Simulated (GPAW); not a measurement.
Fe:

```
CELL_PARAMETERS angstrom
2.43416 0.00000 0.00000
-1.21708 2.10804 0.00000
0.00000 0.00000 3.84193
ATOMIC_POSITIONS crystal
Fe 0.66667 0.33333 0.75000
Fe 0.33333 0.66667 0.25000
```

This isn't the form of Fe at room conditions, which is bcc.

| Item | Value |
| --- | --- |
| Program | GPAW 26.7.0 |
| Task | relaxation of cell and atoms |
| Functional | rSCAN |
| Dispersion | D4 |
| Potentials or basis | GPAW PAW data sets (gpaw-data 1.2.1) |
| Cutoff | 600 eV |
| Basis | pw |
| k mesh | 9 × 9 × 5 |
| Occupations | fermi-dirac, width 0.05 eV |
| Spin | collinear spin, ferromagnetic start |
| Starting moments | [3.0, 3.0] μB |

At the start: pressure 54.0 GPa; volume 9.86 Å³/atom.

Q: How do energy, volume and symmetry change on relaxing?

A: Over 9 steps the energy falls by 364.4 meV/atom and the volume is 12.17 Å³/atom (+23.5 %); space group P6_3/mmc (No. 194, to 0.05 Å); moment 5.58 μB per cell.

The path:
```
step  energy change (eV)  largest force (eV/Å)  pressure (GPa)  volume (Å³)
   1              0.0000                0.0000           54.02        19.71
   2             -0.3962                0.0001           28.81        21.17
   3             -0.6911                0.0001            5.68        23.52
   4             -0.7191                0.0001            1.11        24.35
   5             -0.7232                0.0001           -1.18        24.72
   6             -0.7240                0.0001           -1.15        24.70
   7             -0.7280                0.0004            0.41        24.26
   8             -0.7287                0.0001           -0.21        24.39
   9             -0.7288                0.0001           -0.01        24.34
```

Final structure:
```yaml
crystal:
  lattice:
    - [2.53556, 0.00000, 0.00000]
    - [-1.26778, 2.19586, 0.00000]
    - [0.00000, 0.00000, 4.37251]
  atoms:
    - { symbol: Fe, position: [0.66667, 0.33333, 0.75000] }
    - { symbol: Fe, position: [0.33333, 0.66667, 0.25000] }
```

Caveat: each step starts from the last one's moments, so a moment once lost doesn't come back; the real-space grid changes only in steps as the cell moves; the volume moved by over 15 % at a fixed basis, so the end points are rough; the PAW data sets were made with another functional, which shifts forces and pressure a little; pairwise dispersion overbinds metals, which lowers pressure and volume.

Timing: the rSCAN+D4 cell relaxation behind this (2 atoms in its input) took 13 min of wall time on one thread of Arm Neoverse V2. The host was shared, so the time is rough.
